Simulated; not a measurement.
**TiSi: further runs on the relaxed cell**

An exercise on one series of results from a longer session: the logs are not shown, and one member is left open.

Program: an electronic-structure code. Level of theory: DFT PBE, scalar-relativistic, plane waves, PAW. These are calculated values, not measurements.

## The structure to begin with

It takes space group Pnma (No. 62, orthorhombic). The conventional cell has a = 6.532 Å, b = 3.650 Å, c = 5.008 Å, α = 90.00°, β = 90.00°, γ = 90.00°. Ti (site symmetry m) is surrounded by 7 Si at 2.57 to 2.77 Å. Si (site symmetry m) has 2 Si at 2.41 Å and 7 Ti at 2.57 to 2.77 Å as nearest neighbours.

Structure file:

```xyz
8
Lattice="6.5316 0.0000 0.0000 0.0000 3.6497 0.0000 0.0000 0.0000 5.0079" Properties=species:S:1:pos:R:3 pbc="T T T"
Ti    4.4163    0.9124    1.8586
Ti    2.1153    2.7373    3.1494
Ti    5.3812    2.7373    4.3625
Ti    1.1505    0.9124    0.6454
Si    3.5542    0.9124    4.2777
Si    2.9774    2.7373    0.7302
Si    6.2432    2.7373    1.7738
Si    0.2884    0.9124    3.2342
```

It goes back to an entry of the Materials Project, which need not be the stable form.

It is the result of an earlier relaxation at this level (volume 14.92 Å³/atom; gap on the mesh: none (metal)).

Set-up of the first run:

Input file input.yaml:

```yaml
crystal:
  lattice:
    - [6.4656346373, 0.0, 0.0]
    - [0.0, 3.6128120295, 0.0]
    - [0.0, 0.0, 4.957356391]
  atoms:
    - { symbol: Ti, position: [0.6761375921, 0.25, 0.3711229489] }
    - { symbol: Ti, position: [0.3238624079, 0.75, 0.6288770511] }
    - { symbol: Ti, position: [0.8238624079, 0.75, 0.8711229489] }
    - { symbol: Ti, position: [0.1761375921, 0.25, 0.1288770511] }
    - { symbol: Si, position: [0.5441530393, 0.25, 0.8541902112] }
    - { symbol: Si, position: [0.4558469607, 0.75, 0.1458097888] }
    - { symbol: Si, position: [0.9558469607, 0.75, 0.3541902112] }
    - { symbol: Si, position: [0.0441530393, 0.25, 0.6458097888] }
basis:
  ecutwfc: 420
kpoints:
  mp_grid: { grid: [6, 10, 8] }
hamiltonian:
  xc: pbe
scf:
  occupations: { method: gaussian, width: 0.1 }
output:
  forces: true
  stress: true
  eigenvalues: true
relax:
  adjacent_minimum: "off"
  f_tol: 0.01
  max_steps: 30
  cell: { stress_tol: 0.1, fix: [volume] }
```

Run with:

```
$ dft run input.yaml --threads 4 --pin off --max-ram 10240MiB --backend cpu --events-out ev --progress --plain --runs-dir out
```

Steps of the session up to this table: Volume × 0.97; The cell scaled to 1.03 of its volume; The cell scaled to 0.94 of its volume; The cell scaled to 1.06 of its volume; Volume × 0.91; The cell scaled to 1.10 of its volume; Volume × 0.88.

One of the session's tables, all rows but one given; the rest of the session is left out.

It belongs to the step «Fit of the equation of state». 

```
volume (Å³/atom)  energy above the lowest point (meV/atom)  pressure (GPa)
          13.132                                     120.4           24.04
          13.580                                      64.0           16.57
          14.027                                         ?               ?
          14.475                                       6.3            4.70
          14.923                                       0.0            0.00
          15.370                                       5.8           -4.03
          15.818                                      22.0           -7.47
          16.415                                      57.3          -11.31
```

**Question.** Estimate the row for volume (Å³/atom) = 14.027.

Worked estimate for «energy above the lowest point (meV/atom)». A straight line through the neighbours (13.580, 64.0) and (14.475, 6.3) gives 64.0 + (6.3 − 64.0) × (14.027 − 13.580) / (14.475 − 13.580) = 35.2; a parabola fitted to 4 rows on both sides gives 26.8.

**Answer.** energy above the lowest point (meV/atom): 26.9; pressure (GPa): 10.17. In «energy above the lowest point (meV/atom)» the line misses by +8.3 and the parabola by -0.1.

Wall times with 8 atoms in the input, where recorded: PBE fixed-volume relaxation (7 runs), 83 s to 1.9 min each; PBE cell relaxation, 2.7 min. They ran on 4 threads (processor not recorded). Each time covers all that its run computed. The program was a development build.
